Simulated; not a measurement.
# Sr2NCl: two-dimensional strain map

The calculation used DFT PBE, scalar-relativistic, plane waves, PAW. Cutoff 420 eV, Γ-centred 9×9×9 k-points, Gaussian smearing of 0.05 eV. No spin polarisation. Energies are free energies at this smearing, counted from the undisturbed cell; pressure is positive in compression.

The starting cell (as given, not relaxed at this level; it stands at 1.4 GPa, and it needn't be the usual structure):

```
Sr N Cl
1.0
     1.94430    1.12254    6.96590
    -1.94430    1.12254    6.96590
     0.00000   -2.24508    6.96590
Sr N Cl
2 1 1
Direct
  0.23080 0.23080 0.23080
  0.76920 0.76920 0.76920
  0.50000 0.50000 0.50000
  0.00000 0.00000 0.00000
```

The cell is strained by p along both x and y and by q along z, fractional coordinates fixed. Points are written (p, q).

Energy above the undisturbed cell in meV/atom (a dash: not computed):

| p \ q | -0.080 | -0.040 | 0.000 | 0.040 | 0.080 |
| --- | --- | --- | --- | --- | --- |
| -0.080 | 360.6 | 247.0 | 172.8 | 135.0 | 130.6 |
| -0.040 | 168.0 | – | 46.6 | – | 44.2 |
| 0.000 | 72.7 | 23.2 | 0.0 | – | 25.6 |
| 0.080 | 90.6 | – | 79.1 | – | 135.9 |

Pressure in GPa:

```
 p \ q  -0.080  -0.040  0.000  0.040  0.080
-0.080    26.5    20.2   14.8   10.3    6.6
-0.040    15.2       –    6.9      –    1.2
 0.000     7.1     4.0    1.4      –   -2.6
 0.080    -2.4       –   -5.1      –   -6.9
```

Gap on the k-mesh in eV:

```csv
p \ q,-0.080,-0.040,0.000,0.040,0.080
-0.080,1.35,1.58,1.69,1.68,1.63
-0.040,1.52,–,1.81,–,1.68
0.000,1.62,1.78,1.90,–,1.47
0.080,1.50,–,1.30,–,1.02
```

Run times: 15 of the runs behind this (PBE single point; inputs of 4 atoms) needed 4.1 to 8.2 s of wall time each (median 5.3 s), on one thread (processor not recorded). The program was a development build.
